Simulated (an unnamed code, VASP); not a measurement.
**KF (Carobbiite) in VASP and in the unnamed code**

```
CELL_PARAMETERS angstrom
0.00000 2.67185 2.67185
2.67185 0.00000 2.67185
2.67185 2.67185 0.00000
ATOMIC_POSITIONS crystal
K 0.00000 0.00000 0.00000
F 0.50000 0.50000 0.50000
```

Alike in both runs: task relaxation of cell and atoms; functional RPBE; k mesh 9 × 9 × 9; occupations fermi-dirac, width 0.05 eV; no spin polarisation.

|  | VASP | unnamed code |
| --- | --- | --- |
| version | VASP 6.6.1 | unnamed code |
| potentials or method | VASP PAW PBE potentials, release 64 (K_sv, F) | unnamed-code PAW |
| plane-wave cutoff (eV) | 600 | 420 |
| valence electrons in the cell | 16 | 16 |

|  | VASP | unnamed code | unnamed code less VASP |
| --- | --- | --- | --- |
| gap on the k mesh at the Fermi level, each at its own relaxed structure (eV) | 5.83 | 5.85 | +0.022 |
| relaxed volume (Å³/atom) | 21.79 | 21.73 | -0.055 |
| relaxed cell length with the largest relative difference (Å) | 3.950 | 3.947 | -0.0034 |
| energy change over the relaxation (meV/atom) | -30 | -30 | -0.2 |

Caveats: the PAW data sets were made with another functional, which shifts forces and pressure a little (VASP); an odd mesh through Γ misses points on the zone boundary, where band edges often lie (VASP); the volume moved by +14 % from the deposited cell, more than functionals usually miss (VASP); odd divisions of the mesh miss points on the zone boundary, where band edges often lie, so the gap on the mesh can be too wide (unnamed code); the plane-wave basis is chosen anew once the cell has moved, so the energies of steps on either side of that aren't comparable (unnamed code); the PAW data sets come from PBE, with cores solved anew for the run's functional, which leaves a small shift of forces and pressure (unnamed code). Zero-point motion and thermal expansion aren't in these numbers.

Time and hardware:

- unnamed code: 5.9 s of wall time on 1 thread of an Intel Xeon at 2.3 GHz, started by `dft run input.yaml --threads 1 --pin off --max-ram 3584MiB --backend cpu --events-out ev --progress --plain --runs-dir out`.

Each time is that of a single run on a shared host, so it is rough. The unnamed code's time covers its whole relaxation, of 7 steps. The unnamed code was a development build.
